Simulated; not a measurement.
## CsBr under changes of volume

One of the cells (40.468 Å³/atom); the others are scaled copies at fixed shape and fractional positions:

```
Cs Br
1.0
     4.32562    0.00000    0.00000
     0.00000    4.32562    0.00000
     0.00000    0.00000    4.32562
Cs Br
1 1
Direct
  0.00000 0.00000 0.00000
  0.50000 0.50000 0.50000
```

The cell comes from a database or a generator and needn't be the stable form of this composition.

* Program: an electronic-structure code
* Functional: r2SCAN
* Potentials or basis: all-electron LAPW, scalar-relativistic
* Cutoff: 100 eV (chosen from the basis error)
* Basis error allowed: 0.001 eV/atom
* k mesh: 6 × 6 × 6
* Occupations: fermi-dirac, width 0.05 eV
* Spin: no spin polarisation

```tsv
volume (Å³/atom)	energy over the lowest point (meV/atom)	pressure (GPa)	gap on the mesh (eV)
38.040	?	?	?
38.850	3.13	0.7	5.36
39.659	0.69	0.3	5.27
40.468	0.00	0.0	5.18
41.278	0.85	-0.3	5.10
42.087	3.08	-0.6	5.02
42.896	6.49	-0.8	4.94
```

Task: What does the run at 38.040 Å³/atom give?

Result: Energy over the lowest point 7.56 meV/atom; pressure 1.1 GPa; gap on the mesh 5.36 eV.

Worked out: A Birch-Murnaghan fit of order 3 (a polynomial in V^(-2/3)) to the other rows has its minimum at 40.41 Å³/atom with B0 = V·E''(V) = 15.4 GPa and B' = 5.3. It gives 7.57 meV/atom at 38.040 Å³/atom, against the run's 7.56, and -dE/dV = 1.1 GPa, against 1.1. A straight line through the other rows of the gap, of slope -4.23 eV per unit of ln V, extrapolates to 5.45 eV, against the run's 5.36.

Energies are extrapolated to zero smearing.

Caveats: spin-orbit coupling is left out, which moves the levels of the heavy elements.

A mesh can miss the band edges.

Run times: 7 timed runs behind this (r2SCAN single point; inputs of 2 atoms) needed 6.4 to 7.2 s of wall time each (median 6.6 s), on one thread of Arm Neoverse V1. Launch command: `dft run input.yaml --threads 1 --pin off --max-ram 3072MiB --backend cpu --events-out ev --progress --plain --runs-dir out`. The hosts were shared, and the program was a development build.
